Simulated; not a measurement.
Method: DFT PBE, scalar-relativistic, plane waves, PAW.

Settings: cutoff 420 eV, Γ-centred mesh 10×10×10 on the computed 4-atom cell, Gaussian smearing of 0.10 eV; no spin polarisation.

```
Sb Pd
1.0
     4.02651    0.00000    0.00000
     0.00000    4.02651    0.00000
     0.00000    0.00000    4.02651
Sb Pd
1 3
Cartesian
  0.0000 0.0000 0.0000
  -0.0177 1.9932 2.0494
  2.0133 0.0000 2.0133
  2.0133 2.0133 0.0000
```

Is this geometry at equilibrium? Which atom feels the largest force?

It isn't. Atom 2 (Pd) feels (0.14, 0.11, -0.19) eV/Å, 0.259 eV/Å in size.

Give all forces and the stress.

```
atom Fx Fy Fz
 Sb1   0.015  -0.049   0.088
 Pd2   0.138   0.106  -0.191
 Pd3  -0.076  -0.086  -0.052
 Pd4  -0.077   0.029   0.156
```
Stress (GPa, compression positive):
```
 3.44  0.02 -0.03
 0.02  3.41 -0.01
-0.03 -0.01  3.43
```

The PBE single point behind this (4 atoms in its input) took 1.8 min of wall time on one thread (processor not recorded). The program was a development build.
